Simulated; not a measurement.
## YSb: frozen-core PAW against all-electron methods

```
Y Sb
1.0
     0.00000    3.10579    3.10579
     3.10579    0.00000    3.10579
     3.10579    3.10579    0.00000
Y Sb
1 1
Direct
  0.50000 0.50000 0.50000
  0.00000 0.00000 0.00000
```

Atoms are numbered in the order listed.

The cell is the one relaxed in the Materials Project (mp-215), not relaxed further here; entries there can be hypothetical.

No spin–orbit coupling, which matters for the heavy atoms here.

Levels of theory: DFT, PBE, PAW with the program's default frozen-core files, scalar-relativistic; DFT, PBE, all-electron LAPW, scalar-relativistic.

For PAW: a Γ-centred 10×10×10 k mesh, Fermi–Dirac smearing of 0.05 eV, cutoff 420 eV, no spin polarisation. LAPW targets a basis error of 0.25 meV/atom. The runs share mesh, smearing and spin set-up. Plane-wave (PAW) pressures include the program's estimate of the Pulay term.

Stress and pressure are positive in compression.

Levels count from the Fermi level.

PAW results:

```json
{"quantity": "pressure (GPa)", "PAW": "-0.21"}
{"quantity": "highest filled level at W (eV)", "PAW": "-2.282"}
{"quantity": "lowest empty level at W (eV)", "PAW": "2.251"}
{"quantity": "highest filled level at Γ (eV)", "PAW": "-9.872"}
{"quantity": "lowest empty level at Γ (eV)", "PAW": "0.642"}
```

Question: What does LAPW (all electrons) give for the same quantities?

Answer: 
| quantity | LAPW |
| --- | --- |
| pressure (GPa) | -0.21 |
| highest filled level at W (eV) | -2.282 |
| lowest empty level at W (eV) | 2.251 |
| highest filled level at Γ (eV) | -9.872 |
| lowest empty level at Γ (eV) | 0.642 |

Cost: of two timed runs behind this (inputs of 2 atoms), the shorter took 13 s of wall time and the longer 23 s, on one thread (processor not recorded). The program was a development build.
